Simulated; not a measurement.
**HgI: consecutive steps of a trajectory**

The calculation used DFT PBE+D3(BJ), scalar-relativistic, plane waves, PAW. Cutoff 420 eV, shifted (0.5, 0.5, 0.0 steps) 2×2×1 k-points, Fermi–Dirac smearing of 0.039 eV. The mesh is coarse. Spin–orbit coupling is left out, which can shift energies with elements as heavy as these. No spin polarisation.

16 atoms, starting at 1.01 times the perfect crystal's volume (space group I4/mmm, the cell as given, not relaxed at this level); constant energy, velocities drawn at 450 K, fixed cell; 16 steps of 6 fs. The run is short and not equilibrated. The time step is on the long side.

Positions in Å, velocities in 0.01 Å/fs, forces in eV/Å; dE is the potential energy from the first frame shown.

```xyz
16
Lattice="4.9364 -4.9364 0.0000 -4.9364 -4.9364 0.0000 0.0000 0.0000 -11.6486" Properties=species:S:1:pos:R:3:v100:R:3:forces:R:3 pbc="T T T" time_fs=30.00 dE_eV=0.0000 T_K=501
Hg   -2.4661   -2.5247   -4.5445    0.0054   -0.1853   -0.2331   -0.0371    0.0599    0.5494
Hg   -0.0089   -4.9471  -10.3603   -0.0309   -0.0330   -0.2126   -0.0236    0.0533    0.4207
Hg    2.4621   -2.4178   -4.4528   -0.0174    0.1659   -0.0237    0.0601   -0.0407   -1.2746
Hg   -0.0101   -0.0871  -10.2746   -0.0329   -0.2873    0.0130    0.0178    0.0586   -0.7435
Hg   -2.4674   -2.4679   -7.1483    0.0026    0.0013    0.1014   -0.0041    0.0145   -0.2785
Hg   -0.0081   -4.9056   -1.3196   -0.0284    0.1041    0.1444   -0.0292    0.0378    0.2334
Hg    2.5433   -2.4935   -7.1746    0.2474   -0.0827    0.0516   -0.0560    0.0346    0.4902
Hg   -0.0157   -0.0112   -1.3398   -0.0523   -0.0392    0.0997    0.0033   -0.0382    0.7215
I    -2.5722   -2.4478   -1.7346   -0.3419    0.0676    0.2285    0.0688   -0.0081    0.3673
I    -0.0104   -4.9659   -7.5652   -0.0350   -0.0836    0.2139   -0.0020    0.1865    0.4426
I     2.4867   -2.4322   -1.8091    0.0699    0.1185    0.0729    0.1040   -0.0163    1.4332
I     0.0344    0.0018   -7.5635    0.1155   -0.0002    0.2568    0.0072   -0.0805    0.8441
I    -2.5303   -2.3895   -9.8931   -0.1992    0.2502   -0.1816    0.1032   -0.1561   -0.6176
I     0.0111   -4.8057   -3.9921    0.0343    0.4247    0.0263   -0.0356   -0.1395   -1.1781
I     2.5402   -2.4892   -9.9474    0.2302   -0.0712   -0.3555   -0.1257   -0.0113   -0.5289
I    -0.0053   -0.0439   -4.0575   -0.0219   -0.1430   -0.1676   -0.0512    0.0454   -0.8812
16
Lattice="4.9364 -4.9364 0.0000 -4.9364 -4.9364 0.0000 0.0000 0.0000 -11.6486" Properties=species:S:1:pos:R:3:v100:R:3:forces:R:3 pbc="T T T" time_fs=36.00 dE_eV=-0.0316 T_K=517
Hg   -2.4658   -2.5357   -4.5580    0.0042   -0.1834   -0.2130   -0.0480    0.0686    0.8441
Hg   -0.0108   -4.9491  -10.3727   -0.0316   -0.0314   -0.1960   -0.0284    0.0582    0.7265
Hg    2.4611   -2.4079   -4.4554   -0.0155    0.1646   -0.0589    0.0695   -0.0470   -1.1629
Hg   -0.0120   -0.1042  -10.2744   -0.0323   -0.2855   -0.0063    0.0238    0.0712   -0.5973
Hg   -2.4673   -2.4678   -7.1424    0.0024    0.0019    0.0893   -0.0088    0.0269   -0.5621
Hg   -0.0098   -4.8993   -1.3108   -0.0293    0.1054    0.1472   -0.0339    0.0525   -0.0391
Hg    2.5580   -2.4984   -7.1711    0.2457   -0.0817    0.0635   -0.0641    0.0390    0.3384
Hg   -0.0188   -0.0136   -1.3332   -0.0521   -0.0404    0.1184    0.0049   -0.0437    0.5715
I    -2.5926   -2.4438   -1.7204   -0.3383    0.0671    0.2420    0.0874   -0.0136    0.2227
I    -0.0125   -4.9707   -7.5517   -0.0350   -0.0744    0.2310   -0.0006    0.2168    0.3076
I     2.4910   -2.4252   -1.8028    0.0751    0.1177    0.1361    0.1207   -0.0195    1.3356
I     0.0413    0.0017   -7.5470    0.1157   -0.0042    0.2920    0.0035   -0.0977    0.7008
I    -2.5422   -2.3747   -9.9049   -0.1941    0.2424   -0.2067    0.1228   -0.1879   -0.4815
I     0.0131   -4.7804   -3.9921    0.0325    0.4177   -0.0253   -0.0429   -0.1691   -1.0857
I     2.5539   -2.4935   -9.9694    0.2240   -0.0717   -0.3761   -0.1468   -0.0112   -0.3728
I    -0.0067   -0.0524   -4.0687   -0.0244   -0.1407   -0.2047   -0.0591    0.0565   -0.7458
16
Lattice="4.9364 -4.9364 0.0000 -4.9364 -4.9364 0.0000 0.0000 0.0000 -11.6486" Properties=species:S:1:pos:R:3:v100:R:3:forces:R:3 pbc="T T T" time_fs=42.00 dE_eV=-0.0517 T_K=527
Hg   -2.4655   -2.5467   -4.5700    0.0027   -0.1813   -0.1848   -0.0596    0.0759    1.1125
Hg   -0.0127   -4.9509  -10.3838   -0.0325   -0.0297   -0.1707   -0.0333    0.0615    1.0243
Hg    2.4602   -2.3981   -4.4599   -0.0134    0.1632   -0.0900    0.0775   -0.0521   -0.9956
Hg   -0.0140   -0.1213  -10.2753   -0.0315   -0.2832   -0.0211    0.0309    0.0838   -0.4282
Hg   -2.4671   -2.4676   -7.1375    0.0020    0.0029    0.0692   -0.0144    0.0419   -0.8285
Hg   -0.0116   -4.8929   -1.3020   -0.0304    0.1072    0.1418   -0.0381    0.0705   -0.3329
Hg    2.5727   -2.5033   -7.1670    0.2438   -0.0805    0.0710   -0.0704    0.0417    0.1756
Hg   -0.0220   -0.0160   -1.3256   -0.0520   -0.0417    0.1324    0.0068   -0.0479    0.3984
I    -2.6128   -2.4398   -1.7055   -0.3339    0.0664    0.2491    0.1066   -0.0198    0.0876
I    -0.0146   -4.9748   -7.5374   -0.0350   -0.0639    0.2421    0.0015    0.2442    0.1821
I     2.4957   -2.4181   -1.7928    0.0809    0.1167    0.1937    0.1341   -0.0229    1.1881
I     0.0483    0.0013   -7.5285    0.1157   -0.0091    0.3203   -0.0023   -0.1154    0.5413
I    -2.5536   -2.3604   -9.9179   -0.1880    0.2331   -0.2256    0.1415   -0.2194   -0.3462
I     0.0150   -4.7556   -3.9951    0.0304    0.4093   -0.0722   -0.0493   -0.2000   -0.9704
I     2.5671   -2.4978   -9.9925    0.2169   -0.0722   -0.3895   -0.1661   -0.0104   -0.2144
I    -0.0083   -0.0608   -4.0820   -0.0272   -0.1378   -0.2353   -0.0656    0.0682   -0.5935
16
Lattice="4.9364 -4.9364 0.0000 -4.9364 -4.9364 0.0000 0.0000 0.0000 -11.6486" Properties=species:S:1:pos:R:3:v100:R:3:forces:R:3 pbc="T T T" time_fs=48.00 dE_eV=-0.0568 T_K=530
Hg   -2.4654   -2.5575   -4.5801    0.0008   -0.1791   -0.1494   -0.0718    0.0827    1.3394
Hg   -0.0147   -4.9526  -10.3932   -0.0336   -0.0279   -0.1372   -0.0383    0.0637    1.2988
Hg    2.4595   -2.3883   -4.4662   -0.0110    0.1616   -0.1158    0.0840   -0.0557   -0.7870
Hg   -0.0158   -0.1382  -10.2770   -0.0305   -0.2806   -0.0309    0.0391    0.0959   -0.2462
Hg   -2.4670   -2.4674   -7.1341    0.0015    0.0044    0.0420   -0.0205    0.0585   -1.0595
Hg   -0.0135   -4.8864   -1.2937   -0.0315    0.1095    0.1280   -0.0417    0.0912   -0.6261
Hg    2.5873   -2.5081   -7.1625    0.2417   -0.0793    0.0736   -0.0747    0.0426    0.0079
Hg   -0.0251   -0.0186   -1.3173   -0.0518   -0.0431    0.1412    0.0088   -0.0507    0.2120
I    -2.6327   -2.4358   -1.6905   -0.3286    0.0653    0.2502    0.1263   -0.0264   -0.0367
I    -0.0167   -4.9783   -7.5227   -0.0349   -0.0522    0.2478    0.0044    0.2686    0.0676
I     2.5007   -2.4112   -1.7796    0.0872    0.1156    0.2436    0.1438   -0.0264    1.0023
I     0.0552    0.0006   -7.5085    0.1155   -0.0148    0.3412   -0.0098   -0.1333    0.3726
I    -2.5647   -2.3467   -9.9319   -0.1812    0.2224   -0.2384    0.1590   -0.2501   -0.2159
I     0.0168   -4.7313   -4.0008    0.0281    0.3994   -0.1135   -0.0542   -0.2319   -0.8411
I     2.5799   -2.5022  -10.0162    0.2089   -0.0726   -0.3957   -0.1836   -0.0090   -0.0569
I    -0.0100   -0.0690   -4.0970   -0.0304   -0.1344   -0.2587   -0.0706    0.0802   -0.4311
16
Lattice="4.9364 -4.9364 0.0000 -4.9364 -4.9364 0.0000 0.0000 0.0000 -11.6486" Properties=species:S:1:pos:R:3:v100:R:3:forces:R:3 pbc="T T T" time_fs=54.00 dE_eV=-0.0464 T_K=524
Hg   -2.4655   -2.5682   -4.5879   -0.0015   -0.1766   -0.1083   -0.0846    0.0897    1.5110
Hg   -0.0167   -4.9542  -10.4003   -0.0347   -0.0260   -0.0964   -0.0434    0.0657    1.5337
Hg    2.4589   -2.3787   -4.4738   -0.0085    0.1600   -0.1351    0.0891   -0.0578   -0.5532
Hg   -0.0176   -0.1550  -10.2790   -0.0292   -0.2777   -0.0353    0.0482    0.1075   -0.0603
Hg   -2.4669   -2.4671   -7.1325    0.0008    0.0063    0.0088   -0.0267    0.0753   -1.2385
Hg   -0.0154   -4.8798   -1.2866   -0.0328    0.1125    0.1061   -0.0447    0.1136   -0.8947
Hg    2.6017   -2.5128   -7.1581    0.2395   -0.0781    0.0714   -0.0773    0.0415   -0.1599
Hg   -0.0282   -0.0212   -1.3087   -0.0515   -0.0446    0.1445    0.0107   -0.0519    0.0213
I    -2.6522   -2.4319   -1.6755   -0.3224    0.0639    0.2460    0.1459   -0.0331   -0.1503
I    -0.0188   -4.9811   -7.5077   -0.0346   -0.0394    0.2486    0.0080    0.2902   -0.0352
I     2.5062   -2.4043   -1.7636    0.0939    0.1143    0.2845    0.1495   -0.0302    0.7909
I     0.0621   -0.0005   -7.4875    0.1148   -0.0213    0.3543   -0.0188   -0.1512    0.2007
I    -2.5754   -2.3337   -9.9465   -0.1736    0.2103   -0.2455    0.1749   -0.2798   -0.0934
I     0.0184   -4.7076   -4.0088    0.0255    0.3881   -0.1488   -0.0574   -0.2646   -0.7058
I     2.5922   -2.5065  -10.0400    0.2002   -0.0730   -0.3947   -0.1991   -0.0072    0.0979
I    -0.0119   -0.0769   -4.1131   -0.0337   -0.1305   -0.2745   -0.0742    0.0923   -0.2643
16
Lattice="4.9364 -4.9364 0.0000 -4.9364 -4.9364 0.0000 0.0000 0.0000 -11.6486" Properties=species:S:1:pos:R:3:v100:R:3:forces:R:3 pbc="T T T" time_fs=60.00 dE_eV=-0.0229 T_K=512
Hg   -2.4656   -2.5787   -4.5931   -0.0041   -0.1738   -0.0631   -0.0983    0.0983    1.6166
Hg   -0.0189   -4.9557  -10.4047   -0.0361   -0.0241   -0.0495   -0.0486    0.0686    1.7126
Hg    2.4584   -2.3691   -4.4824   -0.0059    0.1583   -0.1476    0.0930   -0.0584   -0.3097
Hg   -0.0193   -0.1716  -10.2812   -0.0277   -0.2744   -0.0344    0.0583    0.1182    0.1213
Hg   -2.4669   -2.4667   -7.1330    0.0000    0.0087   -0.0285   -0.0327    0.0908   -1.3525
Hg   -0.0174   -4.8729   -1.2810   -0.0341    0.1161    0.0770   -0.0473    0.1363   -1.1159
Hg    2.6160   -2.5175   -7.1540    0.2372   -0.0769    0.0644   -0.0784    0.0384   -0.3231
Hg   -0.0313   -0.0239   -1.3000   -0.0511   -0.0461    0.1425    0.0124   -0.0518   -0.1654
I    -2.6714   -2.4281   -1.6610   -0.3153    0.0623    0.2368    0.1653   -0.0399   -0.2532
I    -0.0209   -4.9831   -7.4928   -0.0341   -0.0258    0.2449    0.0122    0.3090   -0.1264
I     2.5120   -2.3974   -1.7454    0.1008    0.1128    0.3155    0.1511   -0.0343    0.5659
I     0.0690   -0.0020   -7.4660    0.1137   -0.0285    0.3595   -0.0288   -0.1685    0.0304
I    -2.5855   -2.3215   -9.9614   -0.1653    0.1969   -0.2472    0.1891   -0.3082    0.0192
I     0.0198   -4.6847   -4.0187    0.0229    0.3753   -0.1779   -0.0583   -0.2976   -0.5710
I     2.6039   -2.5109  -10.0635    0.1908   -0.0733   -0.3868   -0.2124   -0.0053    0.2490
I    -0.0140   -0.0846   -4.1299   -0.0371   -0.1260   -0.2828   -0.0766    0.1043   -0.0979
16
Lattice="4.9364 -4.9364 0.0000 -4.9364 -4.9364 0.0000 0.0000 0.0000 -11.6486" Properties=species:S:1:pos:R:3:v100:R:3:forces:R:3 pbc="T T T" time_fs=66.00 dE_eV=0.0098 T_K=496
Hg   -2.4660   -2.5890   -4.5955   -0.0072   -0.1708   -0.0160   -0.1129    0.1097    1.6508
Hg   -0.0211   -4.9571  -10.4062   -0.0376   -0.0220    0.0015   -0.0539    0.0733    1.8217
Hg    2.4582   -2.3597   -4.4915   -0.0032    0.1566   -0.1530    0.0960   -0.0574   -0.0703
Hg   -0.0209   -0.1879  -10.2832   -0.0258   -0.2709   -0.0284    0.0692    0.1281    0.2914
Hg   -2.4669   -2.4661   -7.1359   -0.0010    0.0115   -0.0682   -0.0382    0.1036   -1.3943
Hg   -0.0195   -4.8659   -1.2773   -0.0355    0.1203    0.0426   -0.0494    0.1577   -1.2707
Hg    2.6302   -2.5221   -7.1504    0.2350   -0.0759    0.0529   -0.0784    0.0336   -0.4773
Hg   -0.0343   -0.0267   -1.2916   -0.0508   -0.0476    0.1352    0.0138   -0.0506   -0.3408
I    -2.6901   -2.4244   -1.6471   -0.3073    0.0603    0.2231    0.1843   -0.0466   -0.3460
I    -0.0229   -4.9842   -7.4783   -0.0335   -0.0113    0.2373    0.0169    0.3251   -0.2064
I     2.5183   -2.3907   -1.7257    0.1076    0.1111    0.3361    0.1489   -0.0385    0.3370
I     0.0758   -0.0039   -7.4444    0.1122   -0.0366    0.3572   -0.0392   -0.1849   -0.1349
I    -2.5952   -2.3101   -9.9762   -0.1563    0.1822   -0.2440    0.2013   -0.3351    0.1207
I     0.0211   -4.6626   -4.0301    0.0202    0.3609   -0.2010   -0.0570   -0.3304   -0.4416
I     2.6151   -2.5153  -10.0864    0.1808   -0.0735   -0.3721   -0.2235   -0.0034    0.3960
I    -0.0164   -0.0920   -4.1470   -0.0406   -0.1210   -0.2835   -0.0779    0.1159    0.0646
```

Q: What is the next frame?

A:
```xyz
16
Lattice="4.9364 -4.9364 0.0000 -4.9364 -4.9364 0.0000 0.0000 0.0000 -11.6486" Properties=species:S:1:pos:R:3:v100:R:3:forces:R:3 pbc="T T T" time_fs=72.00 dE_eV=0.0472 T_K=477
Hg   -2.4665   -2.5992   -4.5950   -0.0107   -0.1675    0.0311   -0.1287    0.1246    1.6143
Hg   -0.0234   -4.9584  -10.4046   -0.0392   -0.0198    0.0545   -0.0591    0.0809    1.8529
Hg    2.4581   -2.3503   -4.5007   -0.0004    0.1550   -0.1518    0.0987   -0.0552    0.1535
Hg   -0.0224   -0.2041  -10.2846   -0.0237   -0.2671   -0.0178    0.0807    0.1373    0.4438
Hg   -2.4670   -2.4653   -7.1412   -0.0022    0.0146   -0.1080   -0.0430    0.1126   -1.3637
Hg   -0.0217   -4.8585   -1.2759   -0.0369    0.1252    0.0048   -0.0511    0.1765   -1.3472
Hg    2.6442   -2.5266   -7.1476    0.2327   -0.0750    0.0371   -0.0779    0.0273   -0.6178
Hg   -0.0374   -0.0296   -1.2838   -0.0503   -0.0490    0.1231    0.0148   -0.0487   -0.4986
I    -2.7083   -2.4209   -1.6342   -0.2985    0.0580    0.2054    0.2027   -0.0532   -0.4285
I    -0.0249   -4.9844   -7.4644   -0.0326    0.0038    0.2263    0.0220    0.3387   -0.2758
I     2.5249   -2.3841   -1.7051    0.1143    0.1093    0.3463    0.1431   -0.0429    0.1121
I     0.0824   -0.0063   -7.4231    0.1101   -0.0454    0.3474   -0.0497   -0.2002   -0.2926
I    -2.6043   -2.2996   -9.9907   -0.1469    0.1663   -0.2364    0.2114   -0.3602    0.2098
I     0.0222   -4.6414   -4.0428    0.0177    0.3451   -0.2184   -0.0532   -0.3626   -0.3211
I     2.6256   -2.5197  -10.1082    0.1705   -0.0736   -0.3508   -0.2322   -0.0019    0.5384
I    -0.0189   -0.0991   -4.1639   -0.0442   -0.1154   -0.2770   -0.0786    0.1269    0.2206
```

Cost: 1 run of about 4.8 core-minutes (earlier runs that led there not counted), on Intel Xeon Platinum 8259CL (Skylake/Cascade Lake) (shared hosts).